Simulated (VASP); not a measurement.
# LaP in VASP: how settings move the PBE single point

The PBE single point of the known phase of LaP with 2 atoms a cell, under -5.8 % strain along y alone is repeated with altered inputs. Which of them can be trusted?

The runs shown are made with VASP 6.6.1. PAW datasets, plane waves. Spin-unpolarised throughout; all numbers are computed.

### 1 The structure to begin with

The cell comes from an earlier relaxation with r2SCAN in another program, then strained, with the atoms relaxed again.

Space group I4/mmm (No. 139), tetragonal; a = 4.296 Å, c = 5.726 Å in the conventional setting, 26.41 Å³ an atom. Near La stand 6 P at 2.86–3.04 Å; near P stand 6 La at 2.86–3.04 Å.

The structure in full:

```
CELL_PARAMETERS angstrom
0.00000 2.86279 3.03744
3.03744 0.00000 3.03744
3.03744 2.86279 0.00000
ATOMIC_POSITIONS crystal
La 0.00000 0.00000 0.00000
P 0.50000 0.50000 0.50000
```

### 2 Baseline

Input file INCAR:

```
ENCUT = 520.000000
SIGMA = 0.020000
EDIFF = 1.00e-07
GGA = PE
PREC = Accurate
IBRION = -1
ISIF = 2
ISMEAR = -1
NBANDS = 15
NELM = 120
NSW = 0
LASPH = .TRUE.
LCHARG = .FALSE.
LWAVE = .FALSE.
LREAL = .FALSE.
```

Input file KPOINTS:

```
KPOINTS created by Atomic Simulation Environment
0
Gamma
8 8 8
0 0 0
```

Input file POSCAR:

```
La P
 1.0000000000000000
     0.0000000000000000    2.8627860438999999    3.0374387733999999
     3.0374387733999999    0.0000000000000000    3.0374387733999999
     3.0374387733999999    2.8627860438999999    0.0000000000000000
 La  P
   1   1
Cartesian
  0.0000000000000000  0.0000000000000000  0.0000000000000000
  3.0374387733999999  2.8627860438999999  3.0374387733999999
```

A file KPOINTS_OPT adds named points for the levels; it doesn't enter the self-consistent loop.

Potentials: the recommended PBE PAW datasets, 16 valence electrons.

On the command line:

```bash
$ mpirun -np 1 vasp_std
```

### 3 Variant 1

Input file INCAR:

```
ENCUT = 520.000000
EDIFF = 1.00e-07
GGA = PE
PREC = Accurate
IBRION = -1
ISIF = 2
NBANDS = 15
NSW = 0
LASPH = .TRUE.
LCHARG = .FALSE.
LWAVE = .FALSE.
LREAL = .FALSE.
ISMEAR = 1
SIGMA = 0.2
NELM = 62
```

KPOINTS is that of step 2.

POSCAR is that of step 2.

### 4 Variant 2

Changes to INCAR since step 2:

```diff
@@ -9,3 +9,2 @@
 NBANDS = 15
-NELM = 120
 NSW = 0
@@ -15 +14,3 @@
 LREAL = .FALSE.
+NELECT = 15.9
+NELM = 63
```

KPOINTS is that of step 2.

POSCAR is that of step 2.

### 5 Variant 3

Changes to INCAR since step 2:

```diff
@@ -15 +15,3 @@
 LREAL = .FALSE.
+AMIX = 0.2
+BMIX = 0.0001
```

KPOINTS is that of step 2.

POSCAR is that of step 2.

Before running it: what results should come out? Wanted: for each run, changed; ending; energy change; pressure; electronic steps; usable.

As calculated:

| run | changed | ending | energy change (meV/atom) | pressure (GPa) | gap on the mesh (eV; negative: overlap) | electronic steps | time | usable |
| --- | --- | --- | --- | --- | --- | --- | --- | --- |
| ref. | – | converged | 0 | 4.2 | -0.43 | 15 | 42 s | yes |
| 1 | ISMEAR = 1, SIGMA = 0.2, NELM = 62 | converged | -0.3 | 4.3 | -0.44 | 15 | 38 s | yes |
| 2 | NELECT = 15.9, NELM = 63 | converged | – | 1.5 | – | 15 | 38 s | no |
| 3 | AMIX = 0.2, BMIX = 0.0001 | converged | 0.0 | 4.2 | -0.43 | 16 | 48 s | yes |

**Reading.** Of 3 altered inputs, 1 ended normally on a faulty or unsound input, 2 gave usable results. Among the usable ones with comparable energies, «ISMEAR = 1, SIGMA = 0.2, NELM = 62» moves the energy most, by -0.3 meV/atom.

Spin-orbit coupling is left out, though the cell holds La; it can move the gap.

Run times: 4 timed runs behind this (inputs of 2 atoms) took 38 to 48 s of wall time each, on one MPI rank of Intel Xeon Platinum 8488C. Of these: PBE single point, 42 s. The hosts were shared, so the times are rough.
